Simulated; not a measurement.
Runs of the program on Pb. It takes space group P6_3/mmc (No. 194, hexagonal). The conventional cell has a = 3.480 Å, b = 3.480 Å, c = 5.590 Å, α = 90.00°, β = 90.00°, γ = 120.00°. Pb (site symmetry -6m2) has 12 Pb at 3.44 to 3.48 Å as nearest neighbours. This isn't the form of Pb at room conditions, which is fcc.

```csv
task,level,potentials or basis,spin,cell,k mesh,cutoff (eV),pressure (GPa),relaxed volume (Å³/atom)
band structure,PBEsol,"all-electron LAPW, scalar-relativistic",off,as given,9 × 9 × 5,161,1.1,-
relaxation of cell and atoms,PBE,"all-electron LAPW, relativistic spinors","SOC, no magnetisation",relaxed,7 × 7 × 4,-,0.0,(a)
relaxation of cell and atoms,PBE,"all-electron LAPW, scalar-relativistic",off,relaxed,7 × 7 × 4,-,0.0,31.73
band structure,LDA,"all-electron LAPW, scalar-relativistic",off,as given,9 × 9 × 5,161,(b),-
band structure,r2SCAN,"all-electron LAPW, scalar-relativistic",off,as given,9 × 9 × 5,161,2.9,-
```

Alike in all rows: smearing fermi-dirac 0.05 eV; basis error allowed 0.001 eV/atom.

Question: Fill in the values left out.

Answer: (a) 32.26; (b) -0.6.

Caveats: the k mesh is thin for a metal, which can move the energy by tens of meV per atom (some runs).

Wall times with 2 atoms in the input: LDA band structure, 17 s; PBEsol band structure, 17 s; r2SCAN band structure, 21 s; PBE cell relaxation, 25 s; PBE cell relaxation with spin-orbit coupling, 4.5 min. They ran on one thread of Arm Neoverse V1 or Arm Neoverse V2. This isn't a like-for-like benchmark. The hosts were shared with other jobs. The program was a development build.
